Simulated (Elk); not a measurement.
WS₂: interstitial charge against volume per atom

All-electron APW+lo DFT of a crystal at fixed atoms; charges and moments inside the muffin-tin spheres and between them, moments signed along the start. The results are calculated, by Elk 11.2.3 patched.

Cell of the first row (space group R3m, No. 160):
```
WS2
1.0
      1.5468     0.8930     6.0375
     -1.5468     0.8930     6.0375
      0.0000    -1.7861     6.0375
W S
1 2
Direct
  0.00000 0.00000 0.00000
  0.75030 0.75030 0.75030
  0.58100 0.58100 0.58100
```

Settings of every row: method all-electron APW+lo; functional PBE; relativity scalar; k mesh 11x11x11; filling fermi-dirac; smearing width 0.0272 eV; radius times cutoff 8; density cutoff 16 1/bohr; wave l max 10; potential l max 7; inner l max 3; radial mesh scale 2; empty states per atom 8; radial step 4; loop limit 120; point nuclei yes; added local orbitals S d.

Atom:
| element | start moment (sign of the seed field) | sphere radius (Å) |
| --- | --- | --- |
| W | 0 | 1.2277 |
| S | 0 | 0.9631 |
| S | 0 | 0.9631 |

Limits: a layered crystal: even scaling strains the bonds within the layers, so this curve is stiffer than the crystal under pressure; no spin-orbit coupling on heavy atoms.

| row | volume per atom (Å³) | interstitial charge (electrons) |
| --- | --- | --- |
| 1 | 16.679 | 7.7813 |
| 2 | 17.034 | 7.8556 |
| 3 | 17.389 | 7.9254 |
| 4 | 17.566 | 7.9587 |
| 5 | 17.744 | 7.9910 |
| 6 | 17.921 | 8.0223 |
| 7 | 18.099 | ? |
| 8 | 18.454 | 8.1105 |
| 9 | 18.809 | 8.1651 |

Question: what interstitial charge should row 7 give?

Worked fit of interstitial charge. Take t = volume per atom − 18, in Å³. The shown rows have t = -1.321, -0.966, -0.611, -0.434, -0.256, -0.079, 0.454, 0.809. Least squares give interstitial charge = 8.03612 + 0.171859 × t − 0.015789 × t² electrons; a straight line predicts inner rows, each left out in turn, worse (root mean square 0.0059 against 0.0003 electrons). The rows lie off it by -0.0002, 0.0002, 0.0002, 0.0001, -0.0001, -0.0001, -0.0004, 0.0003, a smooth pattern that one more power would take up: the form is only approximate. The withheld row has t = 0.099, so the fit gives 8.03612 + 0.171859 × (0.099) − 0.015789 × (0.099)² = 8.0530 electrons.

The calculation gave 8.0526 electrons. The fit lies 0.0004 electrons (0.1 % of the column's range) above it; its largest miss of a shown row is 0.0004 electrons.

Run times: 9 timed runs behind this (inputs of 3 atoms) took 8.7 to 28 min of wall time each (median 12 min), on one thread of various Arm Neoverse and Intel Xeon processors. Launch command: `OMP_NUM_THREADS=1 elk`. The hosts were shared with other jobs, which can slow a run.
